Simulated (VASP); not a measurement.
Crystal: Sc3InN.

```
In Sc N
1.0
     4.44820    0.00000    0.00000
     0.00000    4.44820    0.00000
     0.00000    0.00000    4.44820
In Sc N
1 3 1
Direct
  0.00000 0.00000 0.00000
  0.50000 0.00000 0.50000
  0.00000 0.50000 0.50000
  0.50000 0.50000 0.00000
  0.50000 0.50000 0.50000
```

| Quantity | Value |
| --- | --- |
| Program | VASP 6.6.1 |
| Task | single point |
| Functional | PBE |
| Potentials or basis | VASP PAW PBE potentials, release 64 (In_d, Sc_sv, N) |
| Cutoff | 520 eV |
| k mesh | 6 × 6 × 6 |
| Occupations | fermi-dirac, width 0.05 eV |
| Spin | no spin polarisation |

On this cell: pressure 1.9 GPa; largest force zero by symmetry; band gap on the k mesh none (metal or under the smearing width).

The same run follows on a disturbed copy (atoms moved at random, drawn with an rms of 0.05 Å):

```
CELL_PARAMETERS angstrom
4.44820 0.00000 0.00000
0.00000 4.44820 0.00000
0.00000 0.00000 4.44820
ATOMIC_POSITIONS crystal
In 0.00783 0.99911 0.00153
Sc 0.49653 0.99969 0.49883
Sc 0.99776 0.49301 0.50084
Sc 0.49981 0.50821 0.99095
N 0.49560 0.50791 0.49327
```

Q: What changes?

A: The energy (extrapolated to zero smearing) moves by +6.3 meV/atom; pressure 2.0 GPa; largest force 0.428 eV/Å; band gap on the k mesh none (metal or under the smearing width).

Forces on the atoms (eV/Å):
```
In  -0.262  0.082 -0.099
Sc   0.122  0.243 -0.121
Sc  -0.027  0.300 -0.195
Sc   0.002 -0.260  0.340
N    0.165 -0.365  0.075
```

Timing: of two timed runs behind this (PBE single point; inputs of 5 atoms), the shorter took 66 s of wall time and the longer 4.8 min, on one MPI rank of Intel Xeon Platinum 8488C (Sapphire Rapids). Launch command: `mpirun -np 1 vasp_std > vasp.out`. The hosts were shared with other jobs, which can slow a run.
